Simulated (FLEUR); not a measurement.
**NbRh in FLEUR: convergence with Gmax**

Input of the first run (Gmax 9); the others differ in this setting and in those tied to it:

Contents of inp.xml:

```xml
<?xml version="1.0" encoding="UTF-8" standalone="no"?>
<fleurInput fleurInputVersion="0.39">
   <comment>
      NbRh                                                                                                
   </comment>
   <calculationSetup>
      <cutoffs Kmax="4.21" Gmax="9.0" GmaxXC="9.0" numbands="0"/>
      <scfLoop itmax="60" minDistance="0.00001" maxIterBroyd="15" imix="Anderson" alpha="0.05" precondParam="0.0" spinf="2.0" sdNocoIR="T"/>
      <coreElectrons ctail="T" frcor="F" kcrel="0" coretail_lmax="0"/>
      <xcFunctional name="PBEs" relativisticCorrections="F"/>
      <magnetism jspins="1"/>
      <soc l_soc="F" theta="0.0" phi="0.0" spav="F"/>
      <expertModes spex="0" secvar="F"/>
      <geometryOptimization l_f="T" forcealpha="1.0" forcemix="BFGS" epsdisp="0.0005" epsforce="0.0002"/>
      <ldaU l_linMix="F" mixParam="0.05" spinf="1.0"/>
   </calculationSetup>
   <cell>
      <bzIntegration valenceElectrons="30.0" mode="hist" fermiSmearingEnergy="0.00183747">
         <kPointListSelection listName="default-1"/>
         <!-- k-points included here -->
         <xi:include xmlns:xi="http://www.w3.org/2001/XInclude" href="kpts.xml"> </xi:include>
      </bzIntegration>
      <!-- symmetry operations included here -->
      <xi:include xmlns:xi="http://www.w3.org/2001/XInclude" href="sym.xml"> </xi:include>
      <bulkLattice scale="1.0">
         <bravaisMatrix>
            <row-1>    5.3706016461132000     0.0000000000000000     0.0000000000000000</row-1>
            <row-2>    0.0000000000000000     5.3706016461132000     0.0000000000000000</row-2>
            <row-3>    0.0000000000000000     0.0000000000000000     7.1979668086014001</row-3>
         </bravaisMatrix>
      </bulkLattice>
   </cell>
   <atomSpecies>
      <species name="Rhodium (Rh)" element="Rh" atomicNumber="45">
         <mtSphere radius="2.33" gridPoints="781" logIncrement="0.016"/>
         <atomicCutoffs lmax="9" lnonsphr="9"/>
         <electronConfig flipSpins="F">
            <coreConfig>(1s1/2) (2s1/2) (2p1/2) (2p3/2) (3s1/2) (3p1/2) (3p3/2) (3d3/2) (3d5/2)</coreConfig>
            <valenceConfig>(4s1/2) (4p1/2) (4p3/2) (5s1/2) (4d3/2) (4d5/2)</valenceConfig>
            <stateOccupation state="(5s1/2)" spinUp="0.500000" spinDown="0.500000"/>
            <stateOccupation state="(4d3/2)" spinUp="1.600000" spinDown="1.600000"/>
            <stateOccupation state="(4d5/2)" spinUp="2.400000" spinDown="2.400000"/>
         </electronConfig>
         <energyParameters s="5" p="5" d="4" f="4"/>
         <lo type="SCLO" l="0" n="4" eDeriv="0"/>
         <lo type="SCLO" l="1" n="4" eDeriv="0"/>
         <lo type="SCLO" l="1" n="4" eDeriv="1"/>
         <lo type="SCLO" l="2" n="4" eDeriv="2"/>
         <lo type="SCLO" l="3" n="4" eDeriv="2"/>
      </species>
      <species name="Niobium (Nb)" element="Nb" atomicNumber="41">
         <mtSphere radius="2.33" gridPoints="781" logIncrement="0.016"/>
         <atomicCutoffs lmax="9" lnonsphr="9"/>
         <electronConfig flipSpins="F">
            <coreConfig>(1s1/2) (2s1/2) (2p1/2) (2p3/2) (3s1/2) (3p1/2) (3p3/2) (3d3/2) (3d5/2)</coreConfig>
            <valenceConfig>(4s1/2) (4p1/2) (4p3/2) (5s1/2) (4d3/2) (4d5/2)</valenceConfig>
            <stateOccupation state="(5s1/2)" spinUp="0.500000" spinDown="0.500000"/>
            <stateOccupation state="(4d3/2)" spinUp="0.800000" spinDown="0.800000"/>
            <stateOccupation state="(4d5/2)" spinUp="1.200000" spinDown="1.200000"/>
         </electronConfig>
         <energyParameters s="5" p="5" d="4" f="4"/>
         <lo type="SCLO" l="0" n="4" eDeriv="0"/>
         <lo type="SCLO" l="1" n="4" eDeriv="0"/>
         <lo type="SCLO" l="1" n="4" eDeriv="1"/>
         <lo type="SCLO" l="2" n="4" eDeriv="2"/>
         <lo type="SCLO" l="3" n="4" eDeriv="2"/>
      </species>
   </atomSpecies>
   <atomGroups>
      <atomGroup species="Rhodium (Rh)">
         <relPos label="                   1">.4979650000 .4939990000 -.4999220000</relPos>
         <force calculate="T" relaxXYZ="TTT"/>
      </atomGroup>
      <atomGroup species="Niobium (Nb)">
         <relPos label="                   2">-.0011390000 .0143270000 -.0172680000</relPos>
         <force calculate="T" relaxXYZ="TTT"/>
      </atomGroup>
   </atomGroups>
   <output dos="F" band="F" slice="F">
      <checks vchk="F" cdinf="F"/>
      <bandDOS minEnergy="-.5*Htr" maxEnergy="0.5*Htr" sigma="0.015" storeEVData="T"/>
      <vacuumDOS vacdos="F" integ="F" star="F" nstars="0" locx1="0.0" locy1="0.0" locx2="0.0" locy2="0.0" nstm="0" tworkf="0.0"/>
      <unfoldingBand unfoldBand="F" supercellX="1" supercellY="1" supercellZ="1"/>
      <plotting iplot="0" polar="F">
         <plot TwoD="T" vec1="  1.0  0.0  0.0" vec2="  0.0  1.0  0.0" vec3="  0.0  0.0  1.0" zero="  0.0  0.0  0.0" file="plot"/>
      </plotting>
      <chargeDensitySlicing numkpt="0" minEigenval="0.0" maxEigenval="0.0" nnne="0" pallst="F"/>
      <specialOutput eonly="F"/>
      <moessbauerParams electricFieldGradient="T" isomerShift="T" coreHyperfine="T" valenceHyperfine="T"/>
      <magneticCircularDichroism mcd="F" energyLo="-10.0" energyUp="0.0"/>
   </output>
  <!-- We include the file relax.xml here to enable relaxations (see documentation) -->
  <xi:include xmlns:xi="http://www.w3.org/2001/XInclude" href="relax.xml"> <xi:fallback/> </xi:include>
</fleurInput>
```

The input crystal.txt:

```
NbRh
&input cartesian=F /
2.8420000000  0.0000000000  0.0000000000
0.0000000000  2.8420000000  0.0000000000
0.0000000000  0.0000000000  3.8090000000
1.8897261246
1.0 1.0 1.0

2
45 0.4979650000  0.4939990000  0.5000780000
41 -0.0011390000  0.0143270000  -0.0172680000

&kpt div1=4 div2=4 div3=3 gamma=T /
```

Potentials or basis: all-electron, FLAPW.

Command:

```sh
$ inpgen -f crystal.txt -profile fastHighL
$ # inp.xml edited to the form shown
$ fleur_MPI
```

The cell isn't the ideal one: atoms moved at random.

Hardware: 1 thread of Arm Neoverse V1, on a shared host.

```csv
Gmax,"energy less the tightest run, at zero smearing (meV/atom)",SCF cycles,CPU time (s),peak memory (GiB)
9,0.21,21,120,0.16
10.3,0.11,21,120,0.16
11.7,0.03,21,120,0.16
13.5,0.01,21,120,0.17
15.8,0.00,21,130,0.18
18,0.00,21,130,0.19
22.5,0.00,21,150,0.24
```

Against the tightest run, the energy stays within 1 meV/atom from 9 on. The tightest run that finished is the yardstick and may itself not be fully converged.

Caveat, for the tightest run too: the k mesh is coarse (spacing up to 0.55 Å⁻¹), so the values aren't converged.
